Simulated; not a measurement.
Theory: DFT PBE, scalar-relativistic, plane waves, PAW. All cells share a 420 eV cutoff and Γ-centred k meshes spaced at most 0.3 Å⁻¹ (0.19 for metals, 2π included).

These are static lattice energies at zero pressure. Larger cells and other orderings weren't all tried, so the list isn't exhaustive. For metals, differences of a few meV/atom aren't resolved. Spin–orbit coupling is left out. No run is spin-polarised.

4 distinct structures were compared, and 2 of them are shown here.

Question: Which of these relaxed structures of TlI3 is the lowest in energy?
A. Space group Pnma (No. 62), orthorhombic, a = 10.581 Å, b = 6.587 Å, c = 10.170 Å. Tl has 8 I at 3.60–4.05 Å and 2 I at 4.28 Å; around I on Wyckoff site c (4 atoms of the primitive cell) lie 1 I at 3.04 Å; I on Wyckoff site c (4 atoms of the primitive cell) has 2 I at 2.88–3.04 Å; around I on Wyckoff site c (4 atoms of the primitive cell) lie 1 I at 2.88 Å.
B. Space group P4/mmm (No. 123), tetragonal, a = 6.004 Å, c = 4.210 Å. Tl has 8 I at 3.67 Å, 2 Tl at 4.21 Å and 4 I at 4.25 Å; I on Wyckoff site e (2 atoms of the primitive cell) has 4 I at 3.67 Å, 4 Tl at 3.67 Å and 6 I at 4.21–4.25 Å; I on Wyckoff site c (1 atom of the primitive cell) is coordinated by 8 I at 3.67 Å, 2 I at 4.21 Å and 4 Tl at 4.25 Å.

Answer: A. The Pnma (No. 62) one; the other lies 263 meV/atom higher.

Time and hardware: 6 of the runs behind this (PBE cell relaxation; inputs of 2 to 16 atoms) needed 4.9 s to 2.8 min of wall time each (median 83 s), on 1 to 4 threads of various Arm Neoverse and Intel Xeon processors (where recorded). Launch command of the longest: `dft run input.yaml --threads 1 --pin off --max-ram 2560MiB --backend cpu --events-out ev --progress --plain --runs-dir out`. Some hosts were shared, and the program was a development build.
